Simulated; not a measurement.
A plane-wave DFT run (scalar-relativistic PAW potentials unless the input names others): input and command.

```yaml
crystal:
  lattice:
    - [0.0, 2.2107715326, 2.2107715326]
    - [2.2107715326, 0.0, 2.2107715326]
    - [2.2107715326, 2.2107715326, 0.0]
  atoms:
    - { symbol: Nb, position: [0.5, 0.5, 0.5] }
    - { symbol: "N", position: [0.0, 0.0, 0.0] }
basis:
  ecutwfc: 420
kpoints:
  mp_grid: { grid: [16, 15, 17] }
hamiltonian:
  xc: lda
scf:
  occupations: { method: gaussian, width: 0.1 }
  max_iter: 80
output:
  forces: true
  eigenvalues: true
  stress: true
```

```bash
dft run input.yaml --threads 1 --pin off --max-ram 2560MiB --backend cpu --events-out ev --progress --plain --runs-dir out
```

Abridged log:
```
Basis set: ecut = 420 eV, 411 PW (Γ)
Bands: 13, of which v1, the nominal top of the filled ones, is band 9 counted from 1 (8 counted from 0)
Symmetry: 2 space group operations
k-points: 2041 of 4080
SCF iter   1: F=—  HF=-4818.876285 eV  |F-HF|=—  |Δ(HF+E_count)|=         —  Δρ=9.15e-3  dr2=1.46e-2  ethr=1.77e-3  ⟨swp⟩=5.1  Hψ=313290  notcnv=0  defer=148
automatic band count: the SCF goes on with 17 bands, as 13 were too few: the levels above may hold too much charge
SCF iter   2: F=—  HF=-4818.874513 eV  |F-HF|=—  |Δ(HF+E_count)|=   1.77e-3  Δρ=6.12e-3  dr2=7.74e-3  ethr=8.11e-5  ⟨swp⟩=1.0  Hψ=51025  notcnv=0  defer=180
SCF iter   3: F=—  HF=-4818.872830 eV  |F-HF|=—  |Δ(HF+E_count)|=   1.68e-3  Δρ=9.82e-4  dr2=8.01e-5  ethr=4.30e-5  ⟨swp⟩=1.6  Hψ=32390  notcnv=0  defer=180
SCF iter   4: F=—  HF=-4818.872802 eV  |F-HF|=—  |Δ(HF+E_count)|=   2.83e-5  Δρ=1.91e-4  dr2=8.03e-6  ethr=4.45e-7  ⟨swp⟩=2.0  Hψ=46962  notcnv=0  defer=180
SCF iter   5: F=—  HF=-4818.872799 eV  |F-HF|=—  |Δ(HF+E_count)|=   2.75e-6  Δρ=3.76e-5  dr2=1.80e-7  ethr=4.46e-8  ⟨swp⟩=2.9  Hψ=46791  notcnv=0  defer=180
SCF iter   6: F=-4818.872799 eV  HF=-4818.872799 eV  |F-HF|=1.45e-10  |Δ(HF+E_count)|=   5.79e-8  Δρ=2.52e-6  dr2=2.71e-10  ethr=5.56e-10  ⟨swp⟩=7.1  Hψ=151810  notcnv=0
SCF 1 converged in 6 iterations: F = -4818.872799 eV  dr2 = 2.71e-10
SCF converged after 6 iterations
Free energy (F): -4818.872799 eV
Harris-Foulkes:  -4818.872799 eV  (|F-HF|=1.45e-10)
Internal energy: -4818.867984 eV  (E = F + TS)
E sigma→0 (E₀):  -4818.870391 eV
Entropy (-TS):   -0.004816 eV (-2.408 meV/atom)
Fermi energy:    19.847736 eV
--- Forces (eV/Å), atoms counted from 1 ---
  atom   1  Nb     0.00000000     0.00000000     0.00000000
  atom   2  N      0.00000000     0.00000000     0.00000000
--- Stress (GPa, compression-positive) ---
      -14.057578      -0.007686       0.037785
       -0.007686     -14.343958      -0.123971
        0.037785      -0.123971     -14.560540
  P = ⅓ Tr σ = -14.3207 GPa (-143.207 kbar)
```

What is wrong with this input?

The fault is a mesh that breaks the symmetry (kpoints.mp_grid.grid: [16, 16, 16] → [16, 15, 17], the first being the value of the sound run). Setting it back cures it. The log, from which this was withheld above, says: «Warning: crystal.symmetry: narrowed to the stabiliser of the k-point mesh — unitary ops 48 → 2; excluded 46 operations that carry a point of the 16×15×17 mesh (shift [0, 0, 0]) off the mesh (the run samples exactly the mesh kpoints.mp_grid names, as under crystal.symmetry.detect: false, and its converged state has the mesh's symmetry, not the crystal's; ε∞ …» The run converged all the same, with an energy at zero smearing 1.80 meV/atom below the reference's, pressure -14.32 GPa, largest force 0.000 eV/Å, no gap on the mesh, so convergence alone doesn't show that an input is right. A reference run from the same start on usual settings converged with pressure -14.27 GPa, largest force 0.000 eV/Å, no gap on the mesh.

The run took 43 s on 1 thread of Arm Neoverse V1 (shared host), peak memory 0.89 GiB.